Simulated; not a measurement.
# ZrS3: biaxial strain in the a-b plane

An exercise on one series of results from a longer session: the logs are not shown, and one member is left open.

Program: an electronic-structure code. Level of theory: DFT r2SCAN, scalar-relativistic, plane waves, PAW. These are calculated values, not measurements.

2 further runs of the same task are left out: 2 set aside as unsound or not needed.

## Starting point

Symmetry: P2_1/m, No. 11, monoclinic system. Conventional cell: a = 5.185 Å, b = 3.650 Å, c = 9.247 Å, α = 90.00°, β = 97.44°, γ = 90.00°. Zr (site symmetry m) has 8 S at 2.61 to 2.74 Å in its first shell of neighbours. S (site symmetry m) is surrounded by 1 S at 2.07 Å and 2 Zr at 2.62 Å. Around S (site symmetry m) lie 4 Zr at 2.61 to 2.74 Å.

Structure file:

```
Zr S
1.0
     5.18506    0.00000    0.00000
     0.00000    3.64972    0.00000
    -1.19675    0.00000    9.16937
Zr S
2 6
Direct
  0.28476 0.75000 0.65078
  0.71524 0.25000 0.34922
  0.87430 0.75000 0.17768
  0.12570 0.25000 0.82232
  0.23777 0.25000 0.44723
  0.76223 0.75000 0.55277
  0.52418 0.25000 0.82169
  0.47582 0.75000 0.17831
```

It goes back to an entry of the Materials Project, which need not be the stable form.

This cell was relaxed beforehand with the same method: volume 21.69 Å³/atom, gap on the mesh 1.50 eV.

Set-up of the first run:

The input, input.yaml:

```yaml
crystal:
  lattice:
    - [5.1850642792, 0.0, 0.0]
    - [0.0, 3.6497172524, 0.0]
    - [-1.1967499261, 0.0, 9.1693735273]
  atoms:
    - { symbol: Zr, position: [0.284764143, 0.75, 0.6507822298] }
    - { symbol: Zr, position: [0.715235857, 0.25, 0.3492177702] }
    - { symbol: S, position: [0.8742985985, 0.75, 0.1776770522] }
    - { symbol: S, position: [0.1257014015, 0.25, 0.8223229478] }
    - { symbol: S, position: [0.2377678006, 0.25, 0.4472328729] }
    - { symbol: S, position: [0.7622321994, 0.75, 0.5527671271] }
    - { symbol: S, position: [0.5241755527, 0.25, 0.8216899394] }
    - { symbol: S, position: [0.4758244473, 0.75, 0.1783100606] }
basis:
  ecutwfc: 500
kpoints:
  mp_grid: { grid: [6, 8, 4] }
hamiltonian:
  xc: r2scan
scf:
  occupations: { method: gaussian, width: 0.02 }
output:
  forces: true
  stress: true
  eigenvalues: true
```

The run is started by

```console
$ dft run input.yaml --threads 2 --pin off --max-ram 5120MiB --backend cpu --events-out ev --progress --plain --runs-dir out
```

Among the steps run: Zero strain; Seeking the band edges; At -1.0 %; Band edges over the zone at -1.0 %; The cell strained by +1.0 %; The gap over the whole zone at +1.0 %; At -2.0 %; Band edges over the zone at -2.0 %; The cell strained by +2.0 %; Seeking the band edges at +2.0 %.

One of the session's tables, all rows but one given; the rest of the session is left out.

Lengths are those of the vectors of the cell that was run; stresses in GPa:

```
strain (%)  ΔE (meV/atom)  a (Å)  b (Å)  c (Å)
      -2.0            8.0  5.081  3.577  9.346
      -1.0              ?      ?      ?      ?
      +0.0            0.0  5.185  3.650  9.247
      +1.0            1.9  5.237  3.686  9.199
      +2.0            7.3  5.289  3.723  9.152
```

Q: Estimate the row for strain (%) = -1.0 from the others.

Worked estimate for «ΔE (meV/atom)». A straight line through the neighbours (-2.0, 8.0) and (0.0, 0.0) gives 8.0 + (0.0 − 8.0) × (-1.0 + 2.0) / (0.0 + 2.0) = 4.0; a parabola fitted to 3 rows on both sides gives 2.0.

**Answer.** ΔE (meV/atom): 2.0; a (Å): 5.133; b (Å): 3.613; c (Å): 9.296. In «ΔE (meV/atom)» the line misses by +2.0 and the parabola by 0.0.

ΔE is over the unstrained cell. Stress in GPa, positive in compression, on the Cartesian axes of the input.

Caveats from the session: Layers here are held mostly by dispersion, which this level lacks, so their spacing and the stiffness across them are unreliable there.

Cost: 11 timed runs behind this (inputs of 8 atoms) needed 23 s to 2.5 min of wall time each (median 69 s), on 2 threads of Arm Neoverse V2. For example: r2SCAN single point, 23 s; r2SCAN cell relaxation (5 runs), 1.9 to 2.5 min each. This isn't a like-for-like benchmark. The hosts were shared, and the program was a development build.
